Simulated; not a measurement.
# Stress against strain in TaC

```xyz
2
Lattice="0.0000 2.2270 2.2270 2.2270 0.0000 2.2270 2.2270 2.2270 0.0000" Properties=species:S:1:pos:R:3 pbc="T T T"
Ta    0.0000    0.0000    0.0000
C     2.2270    2.2270    2.2270
```

Atom numbers follow the list: Ta1, C2.

The cell is COD entry 9008731, as deposited and not checked against the literature; nothing was relaxed.

Spin polarisation is left out, and whether a magnetic state lies lower isn't shown here.

Spin–orbit coupling is left out, though it moves levels of the heavy atoms by tenths of an eV or more.

These are results of an electronic-structure code, DFT, PBE, all-electron LAPW, scalar-relativistic, not measurements.

Numerical set-up: a Γ-centred 13×13×13 k mesh, Fermi–Dirac smearing of 0.08 eV, basis error target 0.25 meV/atom, no spin polarisation.

The strain is applied along the Cartesian axes of the cell as listed (the other components stay zero). Fractional coordinates are held (clamped ions).

σ is the change of stress from the unstrained cell, whose pressure is 4.78 GPa (positive in compression); in σ tension is positive, so slopes are stress–strain coefficients at that pressure. In a metal the k mesh adds noise.

Only quantities that a quadratic follows smoothly over the whole series are listed; rougher ones are left out.

| εzz | σzz (GPa) | σxx (GPa) |
| --- | --- | --- |
| -0.0300 | -27.81 | -3.77 |
| -0.0100 | -8.41 | -1.16 |
| 0.0000 | 0.00 | 0.00 |
| 0.0100 | 7.56 | 1.10 |
| 0.0200 | 14.29 | 2.18 |
| 0.0300 | 20.16 | 3.26 |

Question: Fit the series and read off the stiffness at zero strain.

Answer: Least-squares fits y = p0 + p1 x + p2 x² to the rows give σzz (GPa): p1 = 799, p2 = -4200; σxx (GPa): p1 = 116, p2 = -280. So C11 = 799 GPa and C12 = 116 GPa, which gives B = (C11 + 2 C12)/3 = 344 GPa.

Question: One run, at εzz = -0.0200, is withheld. Predict its row.

Answer: The fits give -17.69, -2.45; the run gave -17.67, -2.40.

Time and hardware: 7 timed runs behind this (inputs of 2 atoms) took 40 to 83 s of wall time each (median 81 s), on one thread of AMD EPYC 7R43 (Zen 3) or Arm Neoverse V1. Launch command of the longest: `dft run input.yaml --threads 1 --pin off --max-ram 3072MiB --backend cpu --events-out ev --progress --plain --runs-dir out`. The hosts were shared with other jobs. The program was a development build.
